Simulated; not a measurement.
TaN, one cell by several methods

```xyz
4
Lattice="2.9218 0.0000 0.0000 -1.4609 2.5303 0.0000 0.0000 0.0000 5.9165" Properties=species:S:1:pos:R:3 pbc="T T T"
Ta    0.0000    0.0000    0.0000
Ta    0.0000    0.0000    2.9583
N     1.4609    0.8434    4.4374
N     0.0000    1.6869    1.4791
```

Atom numbers follow the list: Ta1, Ta2, N3, N4.

Structure from Materials Project entry mp-570604 (possibly hypothetical), not relaxed further.

Spin–orbit coupling is left out, though it moves levels of the heavy atoms by tenths of an eV or more.

All numbers are computed: DFT, r2SCAN, PAW with the program's default frozen-core files, scalar-relativistic; DFT, r2SCAN, all-electron PAW with datasets made for the crystal, scalar-relativistic; DFT, r2SCAN, all-electron LAPW, scalar-relativistic.

For PAW: a Γ-centred 13×13×6 k mesh, Fermi–Dirac smearing of 0.03 eV, cutoff 500 eV, no spin polarisation; the PAW files were made with PBE, and the program remakes their frozen cores for this functional. The crystal-made all-electron datasets (AE datasets) take a cutoff of 460 eV at this cell. LAPW targets a basis error of 1 meV/atom. The runs share mesh, smearing and spin set-up. Plane-wave (PAW) pressures include the program's estimate of the Pulay term.

Stress and pressure are positive in compression.

No spin–orbit coupling: at heavy atoms the gradients can be off by tens of per cent for that reason.

In a metal, gradients converge slowly with the k mesh: the values move by tens of per cent from one mesh to another, at times in sign, so only the comparison on one mesh counts.

Levels count from the Fermi level.

```json
{"quantity": "pressure (GPa)", "PAW": "-5.95", "AE datasets": "-5.86", "LAPW": "-5.87"}
{"quantity": "stress xx (GPa)", "PAW": "-6.33", "AE datasets": "-6.25", "LAPW": "-6.26"}
{"quantity": "stress zz (GPa)", "PAW": "-5.20", "AE datasets": "-5.07", "LAPW": "-5.08"}
{"quantity": "highest filled level at M (eV)", "PAW": "-2.211", "AE datasets": "-2.211", "LAPW": "-2.211"}
{"quantity": "lowest empty level at M (eV)", "PAW": "2.997", "AE datasets": "2.998", "LAPW": "2.998"}
{"quantity": "highest filled level at A (eV)", "PAW": "-0.711", "AE datasets": "-0.709", "LAPW": "-0.710"}
{"quantity": "lowest empty level at A (eV)", "PAW": "0.995", "AE datasets": "0.994", "LAPW": "0.994"}
{"quantity": "field gradient Vzz at Ta1 (10²¹ V/m²)", "PAW": "-9.11", "AE datasets": "-8.51", "LAPW": "–"}
{"quantity": "field gradient Vzz at N3 (10²¹ V/m²)", "PAW": "1.51", "AE datasets": "1.49", "LAPW": "–"}
```

PAW's pressure differs from the LAPW value by -0.09 GPa.

Timing: 3 timed runs behind this (inputs of 4 atoms) took 38 to 77 s of wall time each, on one thread (processor not recorded). Launch command: `dft run input.yaml --threads 1 --pin off --max-ram 4096MiB --backend cpu --events-out ev --progress --plain --runs-dir out`. The program was a development build.
